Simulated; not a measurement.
# CaBr2 (P4_2/mnm): reference runs

Reference runs on CaBr2: the cell as given and a disturbed copy.

All numbers are computed with an electronic-structure code; they aren't measurements. Logs are shortened: lines on timing, memory, paths and dates and some standing lists are left out, and cuts for length are marked.

**1. The structure**

Symmetry: P4_2/mnm, No. 136, tetragonal system. The conventional cell has a = 6.808 Å, b = 6.808 Å, c = 4.380 Å, α = 90.00°, β = 90.00°, γ = 90.00°. Br (site symmetry m2m) has 3 Ca at 2.90 to 2.91 Å as nearest neighbours. Ca (site symmetry mmm) has 6 Br at 2.90 to 2.91 Å as nearest neighbours.

The cell comes from a database or a generator and needn't be the stable form of this composition.

**2. Single point, PBE**

Contents of input.yaml:

```yaml
crystal:
  lattice:
    - [6.80812474, 0.0, 0.0]
    - [0.0, 6.80812474, 0.0]
    - [0.0, 0.0, 4.37986693]
  atoms:
    - { symbol: Br, position: [0.19771902, 0.80228098, 0.5] }
    - { symbol: Br, position: [0.30228098, 0.30228098, 0.0] }
    - { symbol: Br, position: [0.69771902, 0.69771902, 0.0] }
    - { symbol: Br, position: [0.80228098, 0.19771902, 0.5] }
    - { symbol: Ca, position: [0.5, 0.5, 0.5] }
    - { symbol: Ca, position: [0.0, 0.0, 0.0] }
hamiltonian:
  xc: pbe
  pseudopotentials: { kind: paw }
kpoints:
  mp_grid: { grid: [4, 4, 6] }
scf:
  occupations: { method: fermi_dirac, width: 0.05 }
output:
  forces: true
  stress: true
  eigenvalues: true
```

Potentials or basis: built-in PAW.

Run with:

```sh
$ dft run input.yaml --threads 2 --pin off --max-ram 5120MiB --backend cpu --events-out ev --progress --plain --runs-dir out
```

Log:

```text
Warning: RAYON_NUM_THREADS=2 ignored (pool sized by the plan → 2); use --threads N
Engine: dft, x86_64-unknown-linux-gnu
Pseudopotentials: kind: paw
Pseudopotential: Br, paw, valence charge 7, recommended cutoff 420 eV (normal), Br.paw
Pseudopotential: Ca, paw, valence charge 10, recommended cutoff 420 eV (normal), Ca.paw
Functional definition: PBE
  parameter kappa = 0.804
  parameter beta = 0.06672455060314922
  exchange = pbe_x(kappa = kappa, mu = beta*pi^2/3)
  correlation = pbe_c(beta = beta)
Crystal: 6 atoms, lattice volume = 203.009 Å³
Basis set: ecut = 420 eV, 4011 PW (Γ), exchange–correlation on 96×96×60 points (8 copies of the dense FFT grid, shifted against one another)
Bands: 30, of which v1, the nominal top of the filled ones, is band 24 counted from 1 (23 counted from 0)
Symmetry: 16 space group operations
Space group: P42/mnm (ITA 136), of the structure as read, at distance tolerance 5.9e-5 Å
k-points: 24 of 96
Non-local potential: Br, projectors of the file, l = 0: 2, l = 1: 2, l = 2: 2
Non-local potential: Ca, projectors of the file, l = 0: 3, l = 1: 2, l = 2: 2
PAW form: soft (Blöchl's): semilocal exchange-correlation on the pseudo side does not see the compensation charge
PAW one-centre angular grid: Br, 110 points (default); XC on 64 Gauss nodes
PAW one-centre angular grid: Ca, 110 points (default); XC on 64 Gauss nodes
Initial density: superposition of atomic densities (neutral atoms: chi_scale 0, normalization atom), corrected by the library's trained network
Initial wavefunctions: pseudopotential atomic-orbital guess
Functional: x = pbe(κ = 0.804, μ = 0.2195149727645171), c = pbe(β = 0.06672455060314922)
SCF iter   1: F=—  HF=-14778.728279 eV  |F-HF|=—  |Δ(HF+E_count)|=         —  Δρ=5.37e-4  dr2=4.80e-4  ethr=1.77e-3  ⟨swp⟩=10.2  Hψ=4254  notcnv=0
preconditioner: auto → Resta (q_TF=auto, 2.145 Å⁻¹)  ε∞=3.4  [insulator: Δε(μ)=4.435 eV  Ē_g=9.616 eV  σ=0.050 eV  W_gap=1.00  n_scr=38 (ndim 8)  ℏωp=14.7 eV  f_vac=0.068  D(μ)=0.00/eV (n_scr^D=0)  ε∞_Penn≈3.4]
SCF iter   2: F=—  HF=-14778.730644 eV  |F-HF|=—  |Δ(HF+E_count)|=   2.36e-3  Δρ=3.74e-4  dr2=4.22e-4  ethr=1.00e-6  ⟨swp⟩=3.2  Hψ=1884  notcnv=0  defer=7
SCF iter   3: F=—  HF=-14778.730745 eV  |F-HF|=—  |Δ(HF+E_count)|=   1.01e-4  Δρ=1.42e-4  dr2=4.05e-5  ethr=8.80e-7  ⟨swp⟩=2.0  Hψ=965  notcnv=0  defer=7
SCF iter   4: F=—  HF=-14778.730828 eV  |F-HF|=—  |Δ(HF+E_count)|=   8.22e-5  Δρ=4.17e-5  dr2=4.42e-6  ethr=8.43e-8  ⟨swp⟩=2.0  Hψ=1061  notcnv=0  defer=7
SCF iter   5: F=—  HF=-14778.730833 eV  |F-HF|=—  |Δ(HF+E_count)|=   5.49e-6  Δρ=2.02e-5  dr2=1.41e-6  ethr=9.21e-9  ⟨swp⟩=2.0  Hψ=957  notcnv=0  defer=7
SCF iter   6: F=—  HF=-14778.730833 eV  |F-HF|=—  |Δ(HF+E_count)|=   6.28e-8  Δρ=9.11e-6  dr2=3.25e-7  ethr=2.94e-9  ⟨swp⟩=2.0  Hψ=868  notcnv=0  defer=7
SCF iter   7: F=-14778.730833 eV  HF=-14778.730833 eV  |F-HF|=3.92e-8  |Δ(HF+E_count)|=   8.81e-8  Δρ=3.39e-6  dr2=5.03e-8  ethr=2.08e-10  ⟨swp⟩=10.0  Hψ=3352  notcnv=0
SCF 1 converged in 7 iterations: F = -14778.730833 eV  dr2 = 5.03e-8
SCF converged after 7 iterations
Free energy (F): -14778.730833 eV
Harris-Foulkes:  -14778.730833 eV  (|F-HF|=3.92e-8)
Internal energy: -14778.730833 eV  (E = F + TS)
E sigma→0 (E₀):  -14778.730833 eV
Fermi energy:    4.244549 eV
--- Per-component energies (eV) ---
  E_band       = -441.257107
  E_kinetic    = 1090.746752
  E_local      = -2824.072532  (includes V_loc(G=0)·N_el)
  E_nonlocal   = 408.035706
  E_hartree    = 909.311870
  E_xc         = -1334.904301
  E_vxc        = -759.531719  (∫ρ·V_xc dr)
  E_paw        = -10702.858913  (= ΣΔE_a)
  E_vpaw       = -175.062514  (= ΣTr[D̂ρ^β])
  E_aug_tail   = -0.000012  (compensation charges beyond the density's cutoff)
  E_ewald      = -2324.989404
  E_smearing   = -0.000000  (= −TS)
  E_closure    = 0.000000  (closes the sum)
  Σ components = -14778.730833   (vs F -14778.730833, Δ=0.00e0)
--- Forces (eV/Å), atoms counted from 1 ---
  atom   1  Br    -0.00620732     0.00620732     0.00000000
  atom   2  Br     0.00620732     0.00620732     0.00000000
  atom   3  Br    -0.00620732    -0.00620732     0.00000000
  atom   4  Br     0.00620732    -0.00620732     0.00000000
  atom   5  Ca     0.00000000     0.00000000     0.00000000
  atom   6  Ca     0.00000000    -0.00000000     0.00000000
  max |Σ_I F_I| component: 8.67e-19 eV/Å
--- Stress (GPa, compression-positive) ---
        0.573445       0.000000       0.000000
        0.000000       0.573445       0.000000
        0.000000       0.000000       0.496818
  P = ⅓ Tr σ = 0.5479 GPa (5.479 kbar)
--- Band table (eV; the first three rows and the last of 24) ---
  k-point 0: bands = ["-37.3425", "-37.3420", "-18.3765", "-18.3765", "-18.3527", "-18.3527", "-18.3406", "-18.3376", "-11.2941", "-10.9459", "-10.8916", "-10.8916", "-0.9798", "0.1287", "0.1777", "0.5036", "0.5036", "0.7133", "0.7519", "0.7519", "1.4995", "1.7470", "1.7470", "2.0145", "6.4597", "6.5645", "6.8869", "7.3382", "7.3564", "7.3564"]
  k-point 1: bands = ["-37.3421", "-37.3417", "-18.3723", "-18.3723", "-18.3530", "-18.3521", "-18.3521", "-18.3505", "-11.2381", "-10.9338", "-10.8988", "-10.8988", "-0.8505", "0.1485", "0.2997", "0.4211", "0.4211", "0.4839", "0.8108", "0.8108", "1.0902", "1.6273", "1.6273", "1.9083", "6.7853", "7.0332", "7.2227", "7.2685", "7.2787", "7.2787"]
  k-point 2: bands = ["-37.3414", "-37.3411", "-18.3776", "-18.3763", "-18.3641", "-18.3641", "-18.3507", "-18.3507", "-11.1067", "-10.9278", "-10.9134", "-10.9134", "-0.5270", "0.1285", "0.1310", "0.3650", "0.3650", "0.3931", "0.6402", "0.8252", "0.8252", "1.3811", "1.3811", "1.5887", "7.2355", "7.3097", "7.4026", "7.4026", "7.5413", "7.8768"]
  k-point 23: bands = ["-37.3409", "-37.3409", "-18.3894", "-18.3894", "-18.3601", "-18.3601", "-18.3500", "-18.3500", "-10.9682", "-10.9682", "-10.9334", "-10.9334", "-0.5955", "-0.5955", "-0.0653", "-0.0653", "0.6340", "0.6340", "0.7879", "0.7879", "1.4577", "1.4577", "1.6165", "1.6165", "7.2632", "7.2632", "7.2794", "7.2794", "7.8679", "7.8679"]
```

Wall time 6.3 s (2 threads of Intel Xeon at 2.70GHz, shared host); peak memory 0.48 GiB.

Results:

- Free energy: -14778.7308 eV
- Pressure: 0.5 GPa
- Largest force: 0.009 eV/Å
- Band gap on the k mesh: 4.45 eV, direct

Forces on the atoms (eV/Å):
```
Br  -0.006  0.006  0.000
Br   0.006  0.006  0.000
Br  -0.006 -0.006  0.000
Br   0.006 -0.006  0.000
Ca   0.000  0.000  0.000
Ca   0.000  0.000  0.000
```

Levels at points of the mesh, in eV from the valence-band top:
```tsv
k point	band 20	band 21	band 22	band 23	band 24	band 25	band 26	band 27	band 28	band 29
(0.00, 0.00, 0.00)	-1.26	-0.51	-0.27	-0.27	0.00	4.45	4.55	4.87	5.32	5.34
(0.00, 0.00, -0.50)	-1.25	-0.90	-0.90	-0.74	-0.74	5.44	5.44	5.51	5.51	5.68
(0.00, -0.50, 0.00)	-1.24	-0.86	-0.86	-0.35	-0.35	4.85	4.85	5.59	5.59	5.59
(0.00, -0.50, -0.50)	-1.41	-0.74	-0.74	-0.55	-0.55	4.77	4.77	5.73	5.73	6.00
(-0.50, -0.50, 0.00)	-0.91	-0.74	-0.74	-0.71	-0.71	4.72	4.72	5.38	5.38	5.63
(-0.50, -0.50, -0.50)	-1.23	-0.56	-0.56	-0.40	-0.40	5.25	5.25	5.26	5.26	5.85
```

A k mesh can miss the band edges.

**3. Single point, PBE (atoms moved at random, drawn with an rms of 0.05 Å)**

Contents of input.yaml:

```yaml
crystal:
  lattice:
    - [6.80812474, 0.0, 0.0]
    - [0.0, 6.80812474, 0.0]
    - [0.0, 0.0, 4.37986693]
  atoms:
    - { symbol: Br, position: [0.206242, 0.804975, 0.492461] }
    - { symbol: Br, position: [0.30672, 0.309112, -0.002195] }
    - { symbol: Br, position: [0.69629, 0.698155, 0.003558] }
    - { symbol: Br, position: [0.805871, 0.194238, 0.498023] }
    - { symbol: Ca, position: [0.496248, 0.503701, 0.497478] }
    - { symbol: Ca, position: [-0.003684, -0.001666, 0.004328] }
hamiltonian:
  xc: pbe
  pseudopotentials: { kind: paw }
kpoints:
  mp_grid: { grid: [4, 4, 6] }
scf:
  occupations: { method: fermi_dirac, width: 0.05 }
output:
  forces: true
  stress: true
  eigenvalues: true
```

Potentials or basis: built-in PAW.

Run with:

```sh
$ dft run input.yaml --threads 2 --pin off --max-ram 5120MiB --backend cpu --events-out ev --progress --plain --runs-dir out
```

Log:

```text
Warning: RAYON_NUM_THREADS=2 ignored (pool sized by the plan → 2); use --threads N
Engine: dft, x86_64-unknown-linux-gnu
Pseudopotentials: kind: paw
Pseudopotential: Br, paw, valence charge 7, recommended cutoff 420 eV (normal), Br.paw
Pseudopotential: Ca, paw, valence charge 10, recommended cutoff 420 eV (normal), Ca.paw
Functional definition: PBE
  parameter kappa = 0.804
  parameter beta = 0.06672455060314922
  exchange = pbe_x(kappa = kappa, mu = beta*pi^2/3)
  correlation = pbe_c(beta = beta)
[... 51 lines left out ...]
  atom   6  Ca     0.17032777     0.02162506    -0.13855656
  max |Σ_I F_I| component: 1.50e-5 eV/Å
--- Stress (GPa, compression-positive) ---
        0.652253      -0.040474      -0.020179
       -0.040474       0.694836      -0.067144
       -0.020179      -0.067144       0.708836
  P = ⅓ Tr σ = 0.6853 GPa (6.853 kbar)
--- Band table (eV; the first three rows and the last of 52) ---
  k-point 0: bands = ["-37.3747", "-37.2743", "-18.3997", "-18.3931", "-18.3694", "-18.3054", "-18.3007", "-18.2743", "-11.3003", "-10.9566", "-10.8984", "-10.8805", "-0.9772", "0.1095", "0.1857", "0.4906", "0.5336", "0.7010", "0.7260", "0.7477", "1.4827", "1.7417", "1.7514", "2.0047", "6.4752", "6.5658", "6.9132", "7.3562", "7.3675", "7.3789"]
  k-point 1: bands = ["-37.3744", "-37.2739", "-18.3954", "-18.3920", "-18.3820", "-18.3014", "-18.3003", "-18.2880", "-11.2434", "-10.9441", "-10.9055", "-10.8882", "-0.8487", "0.1336", "0.3044", "0.4045", "0.4344", "0.4770", "0.8049", "0.8137", "1.0743", "1.6205", "1.6314", "1.9015", "6.7978", "7.0522", "7.2015", "7.2614", "7.2913", "7.3377"]
  k-point 2: bands = ["-37.3737", "-37.2732", "-18.4075", "-18.3904", "-18.3858", "-18.3152", "-18.2998", "-18.2929", "-11.1106", "-10.9384", "-10.9197", "-10.9024", "-0.5292", "0.1135", "0.1294", "0.3454", "0.3703", "0.3824", "0.6446", "0.8288", "0.8550", "1.3732", "1.3744", "1.5889", "7.2270", "7.3085", "7.3896", "7.4536", "7.5529", "7.8733"]
  k-point 51: bands = ["-37.3734", "-37.2729", "-18.4199", "-18.3895", "-18.3813", "-18.3286", "-18.2997", "-18.2888", "-10.9764", "-10.9741", "-10.9395", "-10.9224", "-0.6020", "-0.5909", "-0.0747", "-0.0543", "0.6060", "0.6216", "0.7911", "0.8335", "1.4481", "1.4622", "1.5969", "1.6069", "7.2437", "7.2623", "7.3009", "7.3336", "7.8438", "7.8643"]
```

Run time: 14 s. Hardware: 2 threads of Intel Xeon at 2.70GHz, shared host; peak memory 0.54 GiB.

Results:

```
Free energy            : -14778.7084 eV
Pressure               : 0.7 GPa
Largest force          : 0.244 eV/Å
Band gap on the k mesh : 4.47 eV, direct
```

Forces on the atoms (eV/Å):
```
Br  -0.157  0.140  0.101
Br  -0.164 -0.180 -0.004
Br   0.070  0.013 -0.070
Br  -0.089  0.109  0.061
Ca   0.170 -0.102  0.050
Ca   0.170  0.022 -0.139
```

Stress tensor (GPa, compression positive):
```
 0.65 -0.04 -0.02
-0.04  0.69 -0.07
-0.02 -0.07  0.71
```

A k mesh can miss the band edges.
